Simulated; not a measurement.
## CuCl2: the effect of functional

The system is CuCl2.

```
CELL_PARAMETERS angstrom
-2.29908 2.29908 6.99445
2.29908 -2.29908 6.99445
2.29908 2.29908 -6.99445
ATOMIC_POSITIONS crystal
Cu 0.00000 0.00000 0.00000
Cl 0.00000 0.50000 0.50000
Cl 0.50000 0.00000 0.50000
```

Measurements of this composition are mostly on another form, of space group No. 12.

The cell isn't the ideal one: volume scaled by 1.06.

Alike in all runs:

```yaml
Program: an electronic-structure code
Task: single point
Potentials_or_basis: all-electron LAPW, scalar-relativistic
Basis_error_allowed: 0.002 eV/atom
k_mesh: 8 × 8 × 8
Occupations: fermi-dirac, width 0.05 eV
Spin: no spin polarisation
```

```tsv
functional	cutoff	pressure (GPa)
LDA	275 eV (chosen from the basis error)	?
PBEsol	274 eV (chosen from the basis error)	-1.9
r2SCAN	274 eV (chosen from the basis error)	-1.4
```

Task: What does the run with functional LDA give?

Result: Pressure -2.8 GPa.

Caveats: an odd number of electrons without spin polarisation forces a metal; a magnetic or distorted state may lie lower; the run has no spin polarisation.

Wall times with 3 atoms in the input: PBEsol single point, 37 s; LDA single point, 40 s; r2SCAN single point, 59 s. They ran on 2 threads of AMD EPYC 7R43 (Zen 3). This isn't a like-for-like benchmark. The hosts were shared with other jobs. The program was a development build.
